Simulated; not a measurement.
**One structure, 3 elements: SiO2, SnO2, PbO2**

Plane-wave DFT with scalar-relativistic PAW potentials, cutoff 500 eV, Γ-centred meshes chosen by cell and gap, Gaussian smearing with energies taken to zero width. Every cell was relaxed (cell and atoms) in a run of its own, within the symmetry of its start. Functional: r2SCAN.

All members share space group Fm-3m and the same sites; only the element on one set of sites changes (Si, Sn, Pb). Members needn't be the stable form of their composition. Energies over the elements, where given, are against the elements' standard states in the same functional (H₂, N₂, O₂ and halogens uncorrected, Hg as a solid). The first member:

Space group Fm-3m (No. 225). a = 4.528 Å, b = 4.528 Å, c = 4.528 Å, α = 90.00°, β = 90.00°, γ = 90.00°
```tsv
atom	site	symmetry	x	y	z
Si	4a	m-3m	0.0000	0.0000	0.0000
O	8c	-43m	0.2500	0.7500	0.7500
```

| compound | V (Å³/atom) | a (Å) | gap on mesh (eV) | energy over elements (eV/atom) |
| --- | --- | --- | --- | --- |
| SiO2 | 7.74 | 4.528 | 2.71 | -1.668 |
| PbO2 | 12.53 | 5.318 | 0.00 | -0.845 |

Q: Predict the member with Sn.

A: V (Å³/atom) 10.84, a (Å) 5.067, gap on mesh (eV) 0.84, energy over elements (eV/atom) -1.589. Interpolating linearly in period between Si and Pb would give 10.93 Å³/atom (0.8 % too large), with -1.119 eV/atom over the elements. Over the whole series the volume grows at each step down the group; a gap opens only for Si, Sn (gaps under about 0.1 eV aren't resolved; a zero can be real, or an error of the semilocal functional, which closes small gaps); binding against the elements weakens.

Spin-orbit coupling is left out, which matters for the bands of heavy elements. For Tl, Pb and Bi spin-orbit coupling shifts energies too.

Run times: 6 timed runs behind this took 3 to 53 s of wall time each (median 6 s), on one thread of Intel Xeon 6975P-C (Granite Rapids) or Intel Xeon Platinum 8488C (Sapphire Rapids), where recorded. Some hosts were shared, and the program was a development build.
